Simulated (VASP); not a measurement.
# PbI2 under changes of volume

One of the cells (42.674 Å³/atom); the others are scaled copies at fixed shape and fractional positions:

```
Pb I
1.0
     2.29359    1.32420    7.02522
    -2.29359    1.32420    7.02522
     0.00000   -2.64841    7.02522
Pb I
1 2
Direct
  0.00000 0.00000 0.00000
  0.75500 0.75500 0.75500
  0.24500 0.24500 0.24500
```

- Program: VASP 6.6.1
- Functional: PBE
- Potentials or basis: VASP PAW PBE potentials, release 64 (Pb_d, I)
- Cutoff: 520 eV
- k mesh: 7 × 7 × 7
- Occupations: fermi-dirac, width 0.05 eV
- Spin: no spin polarisation

```csv
volume (Å³/atom),energy over the lowest point (meV/atom),pressure (GPa),gap on the mesh (eV),largest force (eV/Å)
39.327,?,?,?,?
40.164,41.58,3.2,2.21,0.366
41.000,26.66,2.5,2.23,0.253
42.674,7.41,1.2,2.26,0.051
43.510,2.38,0.7,2.28,0.039
44.347,0.00,0.2,2.29,0.123
```

Question: What does the run at 39.327 Å³/atom give?

Answer: Energy over the lowest point 60.55 meV/atom; pressure 4.0 GPa; gap on the mesh 2.18 eV; largest force 0.489 eV/Å.

Worked out: A Birch-Murnaghan fit of order 3 (a polynomial in V^(-2/3)) to the other rows has its minimum at 44.76 Å³/atom, just outside them, with B0 = V·E''(V) = 23 GPa and B' = 4.7 at fixed shape and positions, which overstates the stiffness. It gives 60.61 meV/atom at 39.327 Å³/atom, against the run's 60.55, and -dE/dV = 4.1 GPa, against 4.0. A straight line through the other rows of the gap, of slope 0.815 eV per unit of ln V (its deformation potential), extrapolates to 2.19 eV, against the run's 2.18.

Energies are extrapolated to zero smearing.

Caveats: spin-orbit coupling is left out, which as a rule narrows the gap of such compounds by several tenths of an eV; an odd mesh through Γ misses points on the zone boundary, where band edges often lie.

Run times: 6 timed runs behind this (PBE equation of state; inputs of 3 atoms) needed 3.2 to 4.2 min of wall time each (median 3.7 min), on one MPI rank of Intel Xeon Platinum 8488C (Sapphire Rapids). Launch command: `mpirun -np 1 vasp_std > vasp.out`. The hosts were shared, so the times are rough.
